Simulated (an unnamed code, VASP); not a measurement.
# NiWO4 in two plane-wave programs

Wanted: the spread between two codes on one cell, functional and k mesh. The two relaxations start from unlike cells of this crystal (the structure described is the unnamed code's start), so only their ends are compared.

Calculated with the unnamed code; plane waves, with VASP 6.6.1 beside it; LDA.

In doubt: warnings of the run leave room for a lower electronic state, so energies may not be the lowest and differences between runs may mislead.

## Step 1: Set-up

The structure is monoclinic, space group P2/c (No. 13). Conventional cell: a = 4.599 Å, b = 5.661 Å, c = 4.907 Å, α = 90.00°, β = 90.03°, γ = 90.00°. Nearest to Ni lie 6 O at 1.99 to 2.07 Å. Nearest to W lie 6 O at 1.80 to 2.11 Å. Nearest to O lie 2 W at 1.96 to 2.11 Å and 1 Ni at 1.99 Å. O has 1 W at 1.80 Å and 2 Ni at 2.06 to 2.07 Å nearest. Farther neighbours and most contacts between anions are not listed.

## Step 2: unnamed code: relaxation of cell and atoms, LDA

The unnamed code runs on its default PAW (the set named soft_2) files.

The relaxed volume is the usual yardstick between codes: in a stiff, nearly cubic crystal its relative difference is about their pressure difference at one cell divided by the bulk modulus.

Input file input.yaml:

```yaml
crystal:
  lattice:
    - [4.5992, 0.0, 0.0]
    - [0.0, 5.6606, 0.0]
    - [-0.0025691944, 0.0, 4.9067993274]
  atoms:
    - { symbol: Ni, position: [0.5, 0.6616, 0.25], spin: 1.0 }
    - { symbol: Ni, position: [0.5, 0.3384, 0.75], spin: 1.0 }
    - { symbol: W, position: [0.0, 0.1786, 0.25] }
    - { symbol: W, position: [0.0, 0.8214, 0.75] }
    - { symbol: O, position: [0.2241, 0.1105, 0.9204] }
    - { symbol: O, position: [0.7759, 0.1105, 0.5796] }
    - { symbol: O, position: [0.7759, 0.8895, 0.0796] }
    - { symbol: O, position: [0.2241, 0.8895, 0.4204] }
    - { symbol: O, position: [0.2644, 0.3772, 0.3953] }
    - { symbol: O, position: [0.7356, 0.3772, 0.1047] }
    - { symbol: O, position: [0.7356, 0.6228, 0.6047] }
    - { symbol: O, position: [0.2644, 0.6228, 0.8953] }
magnetization:
  spin_polarized: true
kpoints:
  mp_grid: { grid: [6, 5, 6] }
scf:
  occupations: { method: fermi_dirac, width: 0.05 }
hamiltonian:
  xc: lda
  pseudopotentials: { kind: paw }
relax:
  f_tol: 0.01
  max_steps: 60
  cell: { stress_tol: 0.02 }
output:
  forces: true
  stress: true
```

The run is started by

```console
> dft run input.yaml --threads 4 --pin off --max-ram 8192MiB --backend cpu --events-out ev --progress --plain --runs-dir out
```

Numbers of over 12 decimals in the logs are rounded to 6 here.

Log:

```text
Engine: dft, aarch64-unknown-linux-gnu
Pseudopotentials: kind: paw
Pseudopotential: Ni, paw, valence charge 18, recommended cutoff 420 eV (normal), Ni.paw
Pseudopotential: W, paw, valence charge 14, recommended cutoff 420 eV (normal), W.paw
Pseudopotential: O, paw, valence charge 6, recommended cutoff 420 eV (normal), O.paw
Functional definition: SPW92
  exchange = slater_x
  correlation = pw_c
Crystal: 12 atoms, lattice volume = 127.745 Å³
Basis set: ecut = 420 eV, 2499 PW (Γ)
Bands: 69, of which v1, the nominal top of the filled ones, is band 56 counted from 1 (55 counted from 0)
Symmetry: 4 space group operations
Space group: P2/c (ITA 13), of the structure as read, at distance tolerance 5.0e-5 Å
Magnetic group: BNS 13.65 (UNI 72), of the structure as read, at distance tolerance 5.0e-5 Å
k-points: 60 of 180
Non-local potential: Ni, projectors of the file, l = 0: 3, l = 1: 2, l = 2: 3, l = 3: 1
Non-local potential: W, projectors of the file, l = 0: 3, l = 1: 2, l = 2: 2, l = 3: 1
Non-local potential: O, projectors of the file, l = 0: 2, l = 1: 2, l = 2: 1
PAW form: soft (Blöchl's): semilocal exchange-correlation on the pseudo side does not see the compensation charge
PAW frozen core: Ni, regenerated for the run's functional, and the local potential with it (the file was generated under x = pbe(κ = 0.804, μ = 0.219515), c = pbe(β = 0.066725))
PAW frozen core: W, regenerated for the run's functional, and the local potential with it (the file was generated under x = pbe(κ = 0.804, μ = 0.219515), c = pbe(β = 0.066725))
PAW frozen core: O, regenerated for the run's functional, and the local potential with it (the file was generated under x = pbe(κ = 0.804, μ = 0.219515), c = pbe(β = 0.066725))
PAW one-centre angular grid: Ni, 590 points (default); XC on 64 Gauss nodes
PAW one-centre angular grid: W, 590 points (default); XC on 64 Gauss nodes
PAW one-centre angular grid: O, 110 points (default); XC on 64 Gauss nodes
Initial density: superposition of atomic densities (chi_scale 0.1, normalization cell, long waves kept (reshape's long-wave potential 0.11 eV rms))
Starting moments: Σ|m| = 2 μB on 2 of 12 sites
Initial wavefunctions: pseudopotential atomic-orbital guess
Functional: x = slater, c = lda
SCF iter   1: F=—  HF=-36254.195437 eV  |F-HF|=—  |Δ(HF+E_count)|=         —  Δρ=1.27e-1 (↑1.16e-1 ↓1.27e-1)  dr2=8.04e1  dr2_m=3.69e-1  M=2.689 μB ∫|m|=2.690 μB  β_m=0.30  ethr=3.10e-3  ⟨swp⟩=6.0  Hψ=28922  notcnv=0  defer=152
Mixer restart at iter 1: flushing history
preconditioner: auto → Kerker (q_TF=auto, 2.669 Å⁻¹)  [metal: Δε(μ)=0.003 eV  Ē_g=11.615 eV  σ=0.050 eV  W_gap=0.02  n_scr=38 (ndim 8)  ℏωp=29.4 eV  f_vac=0.001  D(μ)=10.37/eV (n_scr^D=126)]
spin=Collinear: Kerker preconditioning applied to the charge; magnetization (m = ρ↑ − ρ↓) channel mixes plain (no charge-response kernel on spin).
SCF iter   2: F=—  HF=-36250.793284 eV  |F-HF|=—  |Δ(HF+E_count)|=    3.40e0  Δρ=5.61e-2 (↑5.61e-2 ↓4.58e-2)  dr2=1.71e1  dr2_m=8.36e-1  M=3.350 μB ∫|m|=3.358 μB  β_m=0.36  ethr=3.10e-3  ⟨swp⟩=3.0  Hψ=20037  notcnv=0  defer=589
SCF iter   3: F=—  HF=-36249.036937 eV  |F-HF|=—  |Δ(HF+E_count)|=    1.76e0  Δρ=3.27e-2 (↑3.27e-2 ↓2.80e-2)  dr2=5.94e0  dr2_m=3.41e-1  M=3.539 μB ∫|m|=3.559 μB  β_m=0.46  ethr=3.10e-3  ⟨swp⟩=2.7  Hψ=14018  notcnv=0  defer=600
SCF iter   4: F=—  HF=-36247.944593 eV  |F-HF|=—  |Δ(HF+E_count)|=    1.09e0  Δρ=2.10e-2 (↑1.03e-2 ↓2.10e-2)  dr2=6.49e-1  dr2_m=1.56e-1  M=3.839 μB ∫|m|=3.892 μB  β_m=0.61  ethr=3.10e-3  ⟨swp⟩=2.0  Hψ=11186  notcnv=0  defer=600
SCF iter   5: F=—  HF=-36248.026296 eV  |F-HF|=—  |Δ(HF+E_count)|=   8.17e-2  Δρ=1.96e-2 (↑5.24e-3 ↓1.96e-2)  dr2=4.22e-1  dr2_m=7.66e-2  M=3.953 μB ∫|m|=4.031 μB  β_m=0.80  ethr=5.79e-4  ⟨swp⟩=2.5  Hψ=13876  notcnv=0  defer=600
SCF iter   6: F=—  HF=-36248.136062 eV  |F-HF|=—  |Δ(HF+E_count)|=   1.10e-1  Δρ=3.91e-3 (↑3.91e-3 ↓3.86e-3)  dr2=1.62e-2  dr2_m=1.26e-2  M=3.991 μB ∫|m|=4.069 μB  β_m=0.90  ethr=3.77e-4  ⟨swp⟩=2.5  Hψ=15704  notcnv=0  defer=600
SCF iter   7: F=—  HF=-36248.138406 eV  |F-HF|=—  |Δ(HF+E_count)|=         —  Δρ=2.27e-3 (↑2.27e-3 ↓1.42e-3)  dr2=1.21e-2  dr2_m=9.43e-4  M=3.996 μB ∫|m|=4.078 μB  β_m=0.90  ethr=1.44e-5  ⟨swp⟩=2.0  Hψ=15143  notcnv=0  defer=600
Mixer restart at iter 7: flushing history
SCF iter   8: F=—  HF=-36248.143987 eV  |F-HF|=—  |Δ(HF+E_count)|=   5.58e-3  Δρ=3.37e-3 (↑2.31e-3 ↓3.37e-3)  dr2=2.23e-2  dr2_m=4.54e-4  M=3.995 μB ∫|m|=4.074 μB  β_m=0.53  ethr=1.08e-5  ⟨swp⟩=2.0  Hψ=15960  notcnv=0  defer=600
[...]
SCF iter   6: F=—  HF=-36248.555526 eV  |F-HF|=—  |Δ(HF+E_count)|=  5.09e-10  Δρ=7.21e-7 (↑3.05e-7 ↓7.21e-7)  dr2=1.26e-9  dr2_m=7.45e-11  M=3.961 μB ∫|m|=4.045 μB  β_m=0.70  ethr=2.97e-12  ⟨swp⟩=2.0  Hψ=14763  notcnv=0
SCF iter   7: F=-36248.555526 eV  HF=-36248.555526 eV  |F-HF|=6.11e-10  |Δ(HF+E_count)|=  1.31e-10  Δρ=4.63e-7 (↑1.82e-7 ↓4.63e-7)  dr2=6.60e-10  dr2_m=3.41e-11  M=3.961 μB ∫|m|=4.045 μB  ethr=1.13e-12  ⟨swp⟩=2.0  Hψ=23838  notcnv=0
SCF 13 converged in 7 iterations: F = -36248.555526 eV  dr2 = 6.60e-10
[...]
SCF iter   3: F=—  HF=-36248.555440 eV  |F-HF|=—  |Δ(HF+E_count)|=  7.28e-11  Δρ=3.92e-7 (↑3.89e-7 ↓3.92e-7)  dr2=1.93e-10  dr2_m=1.01e-11  M=3.961 μB ∫|m|=4.045 μB  β_m=0.66  ethr=1.00e-12  ⟨swp⟩=2.0  Hψ=9241  notcnv=0
SCF iter   4: F=—  HF=-36248.555440 eV  |F-HF|=—  |Δ(HF+E_count)|=  1.16e-10  Δρ=2.41e-7 (↑2.41e-7 ↓1.77e-7)  dr2=9.85e-11  dr2_m=4.40e-12  M=3.961 μB ∫|m|=4.045 μB  β_m=0.68  ethr=1.00e-12  ⟨swp⟩=1.0  Hψ=8280  notcnv=0
SCF iter   5: F=—  HF=-36248.555440 eV  |F-HF|=—  |Δ(HF+E_count)|=  6.55e-11  Δρ=6.83e-8 (↑6.77e-8 ↓6.83e-8)  dr2=1.19e-11  dr2_m=1.91e-13  M=3.961 μB ∫|m|=4.045 μB  β_m=0.74  ethr=1.00e-12  ⟨swp⟩=1.0  Hψ=8280  notcnv=0
SCF iter   6: F=—  HF=-36248.555440 eV  |F-HF|=—  |Δ(HF+E_count)|=  2.18e-11  Δρ=1.15e-7 (↑7.04e-8 ↓1.15e-7)  dr2=4.08e-11  dr2_m=9.42e-13  M=3.961 μB ∫|m|=4.045 μB  β_m=0.69  ethr=1.00e-12  ⟨swp⟩=1.0  Hψ=8280  notcnv=0
SCF iter   7: F=-36248.555440 eV  HF=-36248.555440 eV  |F-HF|=0.00e0  |Δ(HF+E_count)|=  1.46e-11  Δρ=5.11e-8 (↑1.99e-8 ↓5.11e-8)  dr2=7.51e-12  dr2_m=3.50e-13  M=3.961 μB ∫|m|=4.045 μB  ethr=1.00e-12  ⟨swp⟩=4.0  Hψ=34254  notcnv=0
SCF 14 converged in 7 iterations: F = -36248.555440 eV  dr2 = 7.51e-12
relax step  14: F+E_penalty+E_count = -36248.55543982 eV  Δ(F+E_penalty+E_count) = +8.610e-5 eV  max|allowed force component| = 1.146e-3 eV/Å  Δτ_max = 0.0000 Å  P = -0.002 GPa  Ω = 120.171 Å³  stress off target by 1.13e-2 GPa  SCF on the basis re-selected at this cell (its energy is not comparable with the rows above)  (7 SCF iters)
basis re-selected at this cell: Δ(F+E_penalty+E_count) = +8.610e-5 eV, ΔP = -0.000 GPa vs the last step (what re-selecting the basis moved, of the pressure what is left beyond the Pulay correction that the steps carried, after the strain that the cell walked since its last selection, with what the two solves' SCF thresholds leave and, on support functions, any second-order correction that the steps lacked; it is no m [...]
WARN: an SCF from antiferromagnetic starting moments (-1.43, 1.43, 0.00, 0.00, 0.00, 0.00, 0.00, 0.00, 0.00, 0.00, 0.00, 0.00 Bohr magnetons, atom by atom) was not made, by what the run has read of turns of its moments that order reads lower: the deck asks for what bars it, or types moments that do (magnetization.spin_polarized, in the input reference, names some of the keys), or the run goes by scf.lower_state_search: light, the default, which as a rule tries one only behind a close that has lost an order of both signs, or on which an open d or half-filled 4f shell of a PAW file has lost a moment that was set nearer to Hund's than to what is left; [rest of the remark cut]
SCF converged after 7 iterations
Magnetization: 3.9614 μB (57.9807 up, 54.0193 down)
Absolute magnetization: 4.0461 μB (∫|ρ↑−ρ↓|, with the PAW one-centre terms)
Spin contamination: 0.0203 ħ² per cell (⟨S²⟩ above its minimum at these occupations)
Per-site moments (μB) at R_I (Å): [(1.429475, 0.813061), (1.429475, 0.813061), (0.039536, 0.746511), (0.039536, 0.746511), (0.075000, 0.785345), (0.075000, 0.785345), (0.075000, 0.785345), (0.075000, 0.785345), (0.116041, 0.746511), (0.116041, 0.746511), (0.116041, 0.746511), (0.116041, 0.746511)]
Free energy (F): -36248.555440 eV
Harris-Foulkes:  -36248.555440 eV  (|F-HF|=0.00e0)
Internal energy: -36248.549044 eV  (E = F + TS)
E sigma→0 (E₀):  -36248.552242 eV
Entropy (-TS):   -0.006396 eV (-0.533 meV/atom)
Fermi energy:    12.122948 eV
--- Per-component energies (eV) ---
  E_band       = -1158.099988
  E_kinetic    = 2846.969616
  E_local      = -13065.855855  (includes V_loc(G=0)·N_el)
  E_nonlocal   = 1692.697182
  E_hartree    = 5200.486845
  E_xc         = -1271.603518
  E_vxc        = -1432.525472  (∫ρ·V_xc dr)
  E_paw        = -20920.644649  (= ΣΔE_a)
  E_vpaw       = -1600.379954  (= ΣTr[D̂ρ^β])
  E_aug_tail   = 0.021040  (compensation charges beyond the density's cutoff)
  E_ewald      = -10732.829624
  E_core_change = 2.209919  (= ΣΔE_core)
  E_smearing   = -0.006396  (= −TS)
  E_closure    = -0.000000  (closes the sum)
  Σ components = -36248.555440   (vs F -36248.555440, Δ=0.00e0)
--- Forces (eV/Å), atoms counted from 1 ---
  atom   1  Ni     0.00000000     0.00080606     0.00000000
  atom   2  Ni    -0.00000000    -0.00080606    -0.00000000
  atom   3  W     -0.00000000     0.00075604    -0.00000000
  atom   4  W      0.00000000    -0.00075604     0.00000000
  atom   5  O      0.00010513    -0.00019556    -0.00114609
  atom   6  O     -0.00010513    -0.00019556     0.00114609
  atom   7  O     -0.00010513     0.00019556     0.00114609
  atom   8  O      0.00010513     0.00019556    -0.00114609
  atom   9  O     -0.00007661    -0.00060549    -0.00000351
  atom  10  O      0.00007661    -0.00060549     0.00000351
  atom  11  O      0.00007661     0.00060549     0.00000351
  atom  12  O     -0.00007661     0.00060549    -0.00000351
  max |Σ_I F_I| component: 0.00e0 eV/Å
--- Stress (GPa, compression-positive) ---
       -0.007223       0.000000      -0.007829
        0.000000      -0.001566       0.000000
       -0.007829       0.000000       0.003941
  P = ⅓ Tr σ = -0.0016 GPa (-0.016 kbar)
--- Relaxed structure (11 steps of the walk, 11 accepted, 3 SCFs on fresh bases) ---
  F+E_penalty+E_count = -36248.55543982 eV   max|allowed force component| = 1.146e-3 eV/Å   (the final SCF, on the basis selected at the relaxed cell)
  cell:  # Å, volume = 120.1711 Å³
    - [4.458117, -3.079931713022685e-18, 0.00924719]
    - [-3.7907160929588214e-18, 5.552564, 2.0042754184781503e-17]
    - [0.00737526, 1.7375456990369822e-17, 4.854631]
  atoms:
    - { symbol: Ni, position: [0.5, 0.651303, 0.250000] }
    - { symbol: Ni, position: [0.5, 0.348697, 0.750000] }
    - { symbol: W, position: [0, 0.177176, 0.250000] }
    - { symbol: W, position: [0.0, 0.822824, 0.750000] }
    - { symbol: O, position: [0.226801, 0.110886, 0.925718] }
    - { symbol: O, position: [0.773199, 0.110886, 0.574282] }
    - { symbol: O, position: [0.773199, 0.889114, 0.074282] }
    - { symbol: O, position: [0.226801, 0.889114, 0.425718] }
    - { symbol: O, position: [0.264075, 0.381219, 0.409420] }
    - { symbol: O, position: [0.735925, 0.381219, 0.090580] }
    - { symbol: O, position: [0.735925, 0.618781, 0.590580] }
    - { symbol: O, position: [0.264075, 0.618781, 0.909420] }
```

It took 4.6 min on 4 threads of Arm Neoverse V1, shared host; peak memory 1.1 GiB.

In the SCF lines HF is the Harris–Foulkes energy and dr2 the Hartree energy of the density residual, in eV; the loop may stop once dr2 is under the threshold and the program's other checks hold. Hψ counts applications of the Hamiltonian.

[end of part 1 of 2]

[Lines on the potential files, build, host, timing and source positions are cut from VASP's logs without a mark.]

[Logs are printed without paths, hosts, clocks, repeated set-up lines and the standing remarks that a program may print on its own settings, such as how far it seeks lower states.]

[Hosts, paths, dates, database ids (printed as entryN), source tags and the programs' standing remarks are cut or masked in the printed files.]

[VASP runs that did not converge can be left out without a line of their own.]
